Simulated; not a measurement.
# Pb as a substitutional atom in several crystals

Calculated with a plane-wave PAW code (scalar-relativistic, PAW set soft_2), not measured. Atoms are relaxed in small periodic supercells at the host's cell. Formation energies are those of the neutral defect, with atoms from and to the elements' standard states and no corrections; they are left out where an element with a U changes, an open 4f shell is known to end too high at times, atoms moved far or the cell holds a carrier in a band. Distances are those to the atoms of the nearest element, out to 1.25 times the shortest (mean and range); atoms of other elements can lie among them. They are left out where the atom moved off its site or the cell is too small to hold the shell. Moments under 0.05 μB aren't shown.

```csv
host,gap of the host (eV),method,host atoms,formation energy (eV),moment on the added atom (μB),"nearest element, host → defect (Å)",notes
"Ga2O3 (group 12), on Ga",2.2,PBEsol,40,–,–,6 O: 2.00 (1.94 to 2.08) → 2.26 (2.18 to 2.33),c d e g h
"BaTiO3 (group 38), on Ti",2.1,PBEsol,30,7.76,–,6 O: 2.00 (1.87 to 2.15) → 2.11 (2.09 to 2.14),b
"TiO2 (group 141), on Ti",2.1,PBE,30,7.92,–,6 O: 1.96 (1.95 to 2.00) → 2.12 (2.09 to 2.17),b
"TiO2 (group 141), on Ti",2.1,PBEsol,30,7.99,–,6 O: 1.95 (1.93 to 1.98) → 2.09 (2.07 to 2.15),b
"Ga2O3 (group 12), on Ga",2.0,PBE,40,–,–,6 O: 2.03 (1.97 to 2.11) → 2.28 (2.21 to 2.36),c d e g h
"GaN (group 186), on Ga",1.9,PBEsol,36,–,0.09,4 N: 1.95 → 2.22 (2.21 to 2.25),b g
"NaGdS2 (group 166), on Na",1.8,PBE,16,–,–,?,a b f g
"GaN (group 186), on Ga",1.7,PBE,36,–,0.09,4 N: 1.97 → 2.25 (2.24 to 2.28),b g
```

Notes: a, Gd without a U keeps its half-filled shell, but its 4f levels lie too near the Fermi level; b, atoms kept the symmetry of the start, so a distorted state could lie lower; c, bands were filled unevenly over the k points at some point of the run; d, the moment set at the start was not kept; e, one start alone; f, open f or d shells may hold a state above the lowest; g, the neutral cell holds a carrier in a band of the host; h, the odd electron ends without a moment, so a state with one unpaired electron may lie lower.

Question: What does the calculation give for the withheld row?

Answer: nearest element, host → defect (Å): 6 S: 2.95 → 2.95.

Caveats: small cells.

Run times: 41 of the runs behind this needed 1.2 s to 5.3 min of wall time each (median 14 s), on 8 threads of various AMD EPYC and Arm Neoverse processors. Among them: PBEsol single point (4 runs, 30 to 40 atoms), 2.3 to 6.2 s each; PBE single point (4 runs, 16 to 40 atoms), 1.9 to 6.2 s each; PBEsol cell relaxation (4 runs, 4 to 10 atoms), 2.1 to 16 s each; PBEsol relaxation (6 runs, 30 to 40 atoms), 18 s to 2 min each; PBEsol phonon run (2 runs), 12 s to 3.6 min each; PBE phonon run (2 runs), 19 s to 5.3 min each. This isn't a like-for-like benchmark. The machines were shared, so the times are rough. The program was a development build.
